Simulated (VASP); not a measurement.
# CdHgTe2 (R3m) in VASP: notebook

The runs below take CdHgTe2 through single point, with PBE, PBEsol.

Program: VASP 6.6.1. These are calculated values, not measurements. Logs are shortened: lines on timing, memory, paths and dates and some standing lists are left out, and cuts for length are marked.

### 1 The structure

Symmetry: R3m, No. 160, trigonal system. Conventional cell: a = 4.647 Å, b = 4.647 Å, c = 22.750 Å, α = 90.00°, β = 90.00°, γ = 120.00°. Cd (site symmetry 3m) has 4 Te at 2.84 Å as nearest neighbours. Hg (site symmetry 3m) is surrounded by 4 Te at 2.85 Å. Te (site symmetry 3m) is surrounded by 1 Cd at 2.84 Å and 3 Hg at 2.85 Å. Around Te (site symmetry 3m) lie 3 Cd at 2.84 Å and 1 Hg at 2.85 Å.

The cell comes from a database or a generator and needn't be the stable form of this composition.

### 2 Single point, PBE

The input, INCAR:

```
PREC = Accurate
ENCUT = 520
EDIFF = 1E-7
ISMEAR = 0
SIGMA = 0.1
LREAL = F
LASPH = T
NELM = 100
ALGO = Fast
ISIF = 2
LWAVE = F
LCHARG = F
GGA = PE
NBANDS = 26
```

The input, KPOINTS:

```
regular mesh
0
Gamma
  6 6 6
```

The input, POSCAR:

```
CdHgTe2
1.0
    2.3236307016      1.3415488110      7.5833531998
   -2.3236307016      1.3415488110      7.5833531998
    0.0000000000     -2.6830976221      7.5833531998
Cd Hg Te
1 1 2
Direct
    0.9998265300      0.9998265300      0.9998265300
    0.5000090800      0.5000090800      0.5000090800
    0.1248188400      0.1248188400      0.1248188400
    0.6253455500      0.6253455500      0.6253455500
```

Potentials or basis: VASP PAW PBE potentials, release 64 (Cd, Hg, Te).

Command:

```bash
cat potpaw_PBE.64/Cd/POTCAR potpaw_PBE.64/Hg/POTCAR potpaw_PBE.64/Te/POTCAR > POTCAR
mpirun -np 1 vasp_std > vasp.out
```

OUTCAR:

```text
PREC = Accurate
   ENCUT = 520
   EDIFF = 1E-7
   ISMEAR = 0
   LREAL = F
   LASPH = T
   NELM = 100
   ISIF = 2
   GGA = PE

 ion  position               nearest neighbor table
   1  1.000  1.000  1.000-   4 2.84   4 2.84   4 2.84   3 2.84
   2  0.500  0.500  0.500-   3 2.85   3 2.85   3 2.85   4 2.85
   3  0.125  0.125  0.125-   1 2.84   2 2.85   2 2.85   2 2.85
   4  0.625  0.625  0.625-   1 2.84   1 2.84   1 2.84   2 2.85

  LATTYP: Found a trigonal (rhomboedric) cell.
 ALAT       =     8.0440200524
 COS(alpha) =     0.8331147634

  Lattice vectors:

 A1 = (   2.3236307016,   1.3415488110,   7.5833531998)
 A2 = (  -2.3236307016,   1.3415488110,   7.5833531998)
 A3 = (   0.0000000000,  -2.6830976221,   7.5833531998)

Analysis of symmetry for initial positions (statically):
=====================================================================
 Subroutine PRICEL returns:
 Original cell was already a primitive cell.

 Routine SETGRP: Setting up the symmetry group for a
 trigonal (rhombohedral) supercell.

 Subroutine GETGRP returns: Found  6 space group operations
 (whereof  6 operations were pure point group operations)
 out of a pool of 12 trial point group operations.

The static configuration has the point symmetry C_3v.

Analysis of symmetry for dynamics (positions and initial velocities):
=====================================================================
 Subroutine PRICEL returns:
 Original cell was already a primitive cell.

 Routine SETGRP: Setting up the symmetry group for a
 trigonal (rhombohedral) supercell.

 Subroutine GETGRP returns: Found  6 space group operations
 (whereof  6 operations were pure point group operations)
 out of a pool of 12 trial point group operations.

The dynamic configuration has the point symmetry C_3v.

 Subroutine INISYM returns: Found  6 space group operations
 (whereof  6 operations are pure point group operations),
 and found     1 'primitive' translations

----------------------------------------------------------------------------------------

                                     Primitive cell

  volume of cell :     141.8359

  direct lattice vectors                    reciprocal lattice vectors
     2.323630702  1.341548811  7.583353200     0.215180493  0.124234516  0.043955929
    -2.323630702  1.341548811  7.583353200    -0.215180493  0.124234516  0.043955929
     0.000000000 -2.683097622  7.583353200     0.000000000 -0.248469031  0.043955929

  length of vectors
     8.044020052  8.044020052  8.044020052     0.252327135  0.252327135  0.252327135

  position of ions in fractional coordinates (direct lattice)
     0.999826530  0.999826530  0.999826530
     0.500009080  0.500009080  0.500009080
     0.124818840  0.124818840  0.124818840
     0.625345550  0.625345550  0.625345550

  ion indices of the primitive-cell ions
   primitive index   ion index
                 1           1
                 2           2
                 3           3
                 4           4

----------------------------------------------------------------------------------------

 KPOINTS: regular mesh

Automatic generation of k-mesh.
 Grid dimensions read from file:
 generate k-points for:    6    6    6

 Generating k-lattice:

  Cartesian coordinates                     Fractional coordinates (reciprocal lattice)
     0.035863416  0.020705753  0.007325988     0.166666667 -0.000000000 -0.000000000
    -0.035863416  0.020705753  0.007325988    -0.000000000  0.166666667 -0.000000000
     0.000000000 -0.041411505  0.007325988     0.000000000  0.000000000  0.166666667

  Length of vectors
     0.042054523  0.042054523  0.042054523

  Shift w.r.t. Gamma in fractional coordinates (k-lattice)
     0.000000000  0.000000000  0.000000000

 Subroutine IBZKPT returns following result:
 ===========================================

 Found     32 irreducible k-points:

 Following reciprocal coordinates:
            Coordinates               Weight
  0.000000  0.000000  0.000000      1.000000
  0.166667 -0.000000  0.000000      6.000000
  0.333333 -0.000000 -0.000000      6.000000
  0.500000 -0.000000  0.000000      3.000000
  0.166667  0.166667  0.000000      6.000000
  0.333333  0.166667 -0.000000     12.000000
[... 16 lines left out ...]
  0.500000  0.500000  0.166667      6.000000
 -0.333333  0.500000  0.166667     12.000000
 [... further k-points ...]
   k-points           NKPTS =     32   k-points in BZ     NKDIM =     32   number of bands    NBANDS=     26
   number of dos      NEDOS =    301   number of ions     NIONS =      4
   total plane-waves  NPLWV = 216000
   dimension x,y,z NGX =    60 NGY =   60 NGZ =   60
   dimension x,y,z NGXF=   120 NGYF=  120 NGZF=  120
   ions per type =               1   1   2
   NGX,Y,Z   is equivalent  to a cutoff of  12.40, 12.40, 12.40 a.u.
   NGXF,Y,Z  is equivalent  to a cutoff of  24.80, 24.80, 24.80 a.u.
 SYSTEM =  unknown system
   PREC   = accura    normal or accurate (medium, high low for compatibility)
   ISTART =      0    job   : 0-new  1-cont  2-samecut
   ICHARG =      2    charge: 1-file 2-atom 10-const
   ISPIN  =      1    spin polarized calculation?
   LNONCOLLINEAR =      F non collinear calculations
   LSORBIT =      F    spin-orbit coupling
   LASPH  =      T    aspherical Exc in radial PAW
   ENCUT  =  520.0 eV  38.22 Ry    6.18 a.u.  14.96 14.96 14.96*2*pi/ulx,y,z
   NELM   =    100;   NELMIN=  2; NELMDL= -5     # of ELM steps
   EDIFF  = 0.1E-06   stopping-criterion for ELM
   LREAL  =      F    real-space projection
   EDIFFG = 0.1E-05   stopping-criterion for IOM
   NSW    =      0    number of steps for IOM
   IBRION =     -1    ionic relax: 0-MD 1-quasi-New 2-CG
   NFREE  =      0    steps in history (QN), initial steepest desc. (CG)
   ISIF   =      2    stress and relaxation
   ISYM   =      2    0-nonsym 1-usesym 2-fastsym
   POTIM  = 0.5000    time-step for ionic-motion
   TEBEG  =    0.0;   TEEND  =   0.0 temperature during run
   PSTRESS=    0.0 pullay stress
   NELECT =      36.0000    total number of electrons
   NUPDOWN=      -1.0000    fix difference up-down
   EMIN   =  10.00;   EMAX   =-10.00  energy-range for DOS
   EFERMI =   0.00;   METHOD = LEGACY
   ISMEAR =     0;   SIGMA  =   0.10  broadening in eV -4-tet -1-fermi 0-gaus
   EFERMI_NEDOS =   21; number of points for ismear=-14 and -15
   IALGO  =     68    algorithm
   IMIX   =      4    mixing-type and parameters
     AMIX     =   0.40;   BMIX     =  1.00
     AMIX_MAG =   1.60;   BMIX_MAG =  1.00
  volume/ion in A,a.u.               =      35.46       239.29
  Fermi-wavevector in a.u.,A,eV,Ry     =   1.036526  1.958751 14.617917  1.074387
  Thomas-Fermi vector in A             =   2.170921
   LORBIT       =      0    0 simple, 1 ext, 2 COOP (PROOUT), +10 PAW based schemes
   GGA     = PE    functional components
   LHFCALC =     F    Hartree Fock is set to
   AEXX    =    0.0000 exact exchange contribution
   IVDW    =     0    specifies the selected vdW correction
   LEPSILON=     F    determine dielectric tensor
   LRPA    =     F    only Hartree local field effects (RPA)
 non-spin polarized calculation
 RMM-DIIS sequential band-by-band and
 Gauss-broadening in eV      SIGMA  =   0.10
  energy-cutoff  :      520.00
  volume of cell :      141.84
 maximum number of plane-waves:      3846
   NGX = 29   NGY = 29   NGZ = 29

 number of electron      36.0000001 magnetization

 Free energy of the ion-electron system (eV)
  ---------------------------------------------------
  ext. energy  EPLUGINS =         0.00000000
  ---------------------------------------------------
  free energy    TOTEN  =        -8.42739731 eV

  energy without entropy =       -8.42644114  energy(sigma->0) =       -8.42691923

 E-fermi :   2.3525     XC(G=0):  -8.4615

 val. band max:        2.3091675417   @ k =   0.0000   0.0000   0.0000
 cond. band min:       2.8820844735   @ k =   0.1667   0.1667   0.1667
 fundamental gap:      0.5729169318
 Fermi energy:         2.3525231766

 k-point     1 :       0.0000    0.0000    0.0000
  band No.  band energies     occupation
      1      -9.0243      2.00000
      2      -8.5597      2.00000
      3      -6.0368      2.00000
      4      -6.0368      2.00000
      5      -5.8523      2.00000
      6      -5.8394      2.00000
[... 18 lines left out ...]
     25       7.4204      0.00000
     26       9.1911      0.00000

 k-point     2 :       0.1667   -0.0000    0.0000
  band No.  band energies     occupation
      1      -8.9234      2.00000
      2      -8.5205      2.00000
      3      -6.0168      2.00000
      4      -6.0006      2.00000
      5      -5.8586      2.00000
      6      -5.8380      2.00000
[... 18 lines left out ...]
     25       7.9738      0.00000
     26       9.0294      0.00000

 k-point     3 :       0.3333   -0.0000   -0.0000
  band No.  band energies     occupation
      1      -8.6940      2.00000
      2      -8.4609      2.00000
      3      -5.9801      2.00000
      4      -5.9341      2.00000
      5      -5.8624      2.00000
      6      -5.8302      2.00000
[... 18 lines left out ...]
     25       8.9534      0.00000
     26       9.1230      0.00000

 k-point     4 :       0.5000   -0.0000    0.0000
  band No.  band energies     occupation
      1      -8.5263      2.00000
      2      -8.4797      2.00000
      3      -5.9645      2.00000
      4      -5.9192      2.00000
      5      -5.8533      2.00000
      6      -5.8227      2.00000
[... 18 lines left out ...]
     25       8.7888      0.00000
     26       8.9879      0.00000

 k-point     5 :       0.1667    0.1667    0.0000
  band No.  band energies     occupation
      1      -8.9168      2.00000
      2      -8.5272      2.00000
      3      -6.0171      2.00000
      4      -5.9994      2.00000
      5      -5.8610      2.00000
      6      -5.8381      2.00000
[... 18 lines left out ...]
     25       8.1204      0.00000
     26       8.6841      0.00000

 k-point     6 :       0.3333    0.1667   -0.0000
  band No.  band energies     occupation
      1      -8.7493      2.00000
      2      -8.4788      2.00000
      3      -5.9929      2.00000
      4      -5.9405      2.00000
      5      -5.8681      2.00000
      6      -5.8349      2.00000
[... 427 lines left out ...]
 k-point    21 :      -0.3333    0.3333    0.1667
  band No.  band energies     occupation
      1      -8.5266      2.00000
      2      -8.4793      2.00000
      3      -5.9710      2.00000
      4      -5.9050      2.00000
      5      -5.8618      2.00000
      6      -5.8320      2.00000
[... 18 lines left out ...]
     25       9.1099      0.00000
     26       9.7347      0.00000

 k-point    22 :      -0.1667    0.3333    0.1667
  band No.  band energies     occupation
      1      -8.5780      2.00000
      2      -8.4283      2.00000
      3      -5.9706      2.00000
      4      -5.9011      2.00000
      5      -5.8639      2.00000
      6      -5.8312      2.00000
[... 18 lines left out ...]
     25       8.8009      0.00000
     26       9.0603      0.00000

 k-point    23 :       0.5000    0.5000    0.1667
  band No.  band energies     occupation
      1      -8.6514      2.00000
      2      -8.5012      2.00000
      3      -5.9807      2.00000
      4      -5.9300      2.00000
      5      -5.8708      2.00000
      6      -5.8303      2.00000
[... 18 lines left out ...]
     25       9.1937      0.00000
     26       9.8507      0.00000

 k-point    24 :      -0.3333    0.5000    0.1667
  band No.  band energies     occupation
      1      -8.5448      2.00000
      2      -8.4602      2.00000
      3      -5.9714      2.00000
      4      -5.9022      2.00000
      5      -5.8646      2.00000
      6      -5.8320      2.00000
[... 18 lines left out ...]
     25       9.0525      0.00000
     26       9.7732      0.00000

 [... further k-points ...]
[... 5 lines left out ...]
  --------------------------------------------------------------------------------------
  -------------------------------------------------------------------------------------
  Total        1.0888852      1.0888852      1.0188132      0.0000000     -0.0000000     -0.0000000
  in kB       12.3000414     12.3000414     11.5085086      0.0000000     -0.0000000     -0.0000000
  external PRESSURE =      12.0361971 kB  Pullay stress =       0.0000000 kB

 VOLUME and BASIS-vectors are now :
 -----------------------------------------------------------------------------
  energy-cutoff  :      520.00
  volume of cell :      141.84
      direct lattice vectors                 reciprocal lattice vectors
     2.323630702  1.341548811  7.583353200     0.215180493  0.124234516  0.043955929
    -2.323630702  1.341548811  7.583353200    -0.215180493  0.124234516  0.043955929
     0.000000000 -2.683097622  7.583353200     0.000000000 -0.248469031  0.043955929

 POSITION                                       TOTAL-FORCE (eV/Angst)
 -----------------------------------------------------------------------------------
      0.00000     -0.00000     22.74611         0.000000      0.000000     -0.004493
      0.00000     -0.00000     11.37524         0.000000     -0.000000      0.002475
      0.00000     -0.00000      2.83964         0.000000      0.000000     -0.017145
      0.00000     -0.00000     14.22665         0.000000     -0.000000      0.019162
 -----------------------------------------------------------------------------------
    total drift:                               -0.000000      0.000000     -0.000195

  FREE ENERGIE OF THE ION-ELECTRON SYSTEM (eV)
  ---------------------------------------------------
  free  energy   TOTEN  =        -8.4273973080 eV

  energy  without entropy=       -8.4264411449  energy(sigma->0) =       -8.42691923
```

Run time: 2.7 min. Hardware: 1 thread of Intel Xeon Platinum 8559C (Emerald Rapids), shared host; peak memory 0.56 GiB.

Results:

| Quantity | Value |
| --- | --- |
| Free energy | -8.4274 eV |
| Pressure | 1.2 GPa |
| Largest force | 0.019 eV/Å |
| Band gap on the k mesh | none (metal or under the smearing width) |

Forces on the atoms (eV/Å):
```
Cd   0.000  0.000 -0.004
Hg   0.000  0.000  0.002
Te   0.000  0.000 -0.017
Te   0.000  0.000  0.019
```

Levels at points of the mesh, in eV from the Fermi level:
```
           k point  band 15  band 16  band 17  band 18  band 19  band 20  band 21  band 22
(0.00, 0.00, 0.00)    -0.90    -0.27    -0.06    -0.04    -0.04     1.29     4.40     4.40
(0.50, 0.00, 0.00)    -2.23    -2.07    -1.55    -1.40     2.28     2.69     4.15     4.25
(0.50, 0.50, 0.00)    -1.97    -1.97    -0.87    -0.86     1.07     2.32     2.59     5.08
(0.50, 0.50, 0.50)    -0.66    -0.66    -0.36    -0.36     0.96     1.64     4.89     4.89
```

### 3 Single point, PBEsol

The input, INCAR:

```
PREC = Accurate ; ENCUT = 520
EDIFF = 1E-7 ; ISMEAR = 0
SIGMA = 0.1 ; LREAL = False
LASPH = True ; NELM = 100
ALGO = Fast ; ISIF = 2
LWAVE = False ; LCHARG = False
GGA = PS ; NBANDS = 26
```

The input, KPOINTS:

```
regular mesh
0
Gamma
  12 12 12
```

The input, POSCAR:

```
CdHgTe2
1.0
    2.3473191856      1.3552253636      7.6523169226
   -2.3473191856      1.3552253636      7.6523169226
    0.0000000000     -2.7104507273      7.6523169225
Cd Hg Te
1 1 2
Direct
    0.9997156682      0.9997156682      0.9997156682
    0.4999959475      0.4999959475      0.4999959475
    0.1247752137      0.1247752137      0.1247752137
    0.6255131706      0.6255131706      0.6255131706
```

Potentials or basis: VASP PAW PBE potentials, release 64 (Cd, Hg, Te).

Command:

```bash
cat potpaw_PBE.64/Cd/POTCAR potpaw_PBE.64/Hg/POTCAR potpaw_PBE.64/Te/POTCAR > POTCAR
mpirun -np 1 vasp_std > vasp.out
```

Run time: 13 min. Hardware: 1 thread of Intel Xeon Platinum 8559C (Emerald Rapids), shared host; peak memory 1.1 GiB.

Results (log left out):

* Free energy: -9.7990 eV
* Pressure: -2.1 GPa
* Largest force: 0.027 eV/Å
* Band gap on the k mesh: none (metal or under the smearing width)

Forces on the atoms (eV/Å):
```
Cd   0.000  0.000  0.002
Hg   0.000  0.000 -0.002
Te   0.000  0.000  0.026
Te   0.000  0.000 -0.027
```

Levels at points of the mesh, in eV from the Fermi level:
| k point | band 15 | band 16 | band 17 | band 18 | band 19 | band 20 | band 21 | band 22 |
| --- | --- | --- | --- | --- | --- | --- | --- | --- |
| (0.00, 0.00, 0.00) | -0.90 | -0.46 | -0.10 | -0.09 | -0.09 | 1.14 | 4.34 | 4.34 |
| (0.50, 0.00, 0.00) | -2.18 | -2.03 | -1.52 | -1.38 | 2.15 | 2.56 | 4.03 | 4.13 |
| (0.50, 0.50, 0.00) | -1.93 | -1.92 | -0.87 | -0.86 | 0.95 | 2.22 | 2.51 | 5.00 |
| (0.50, 0.50, 0.50) | -0.68 | -0.68 | -0.39 | -0.39 | 0.84 | 1.48 | 4.73 | 4.80 |

Caveat: the PAW data sets were made with another functional, which shifts forces and pressure a little. The run has no spin-orbit coupling, so splittings on Hg, Te are missing.
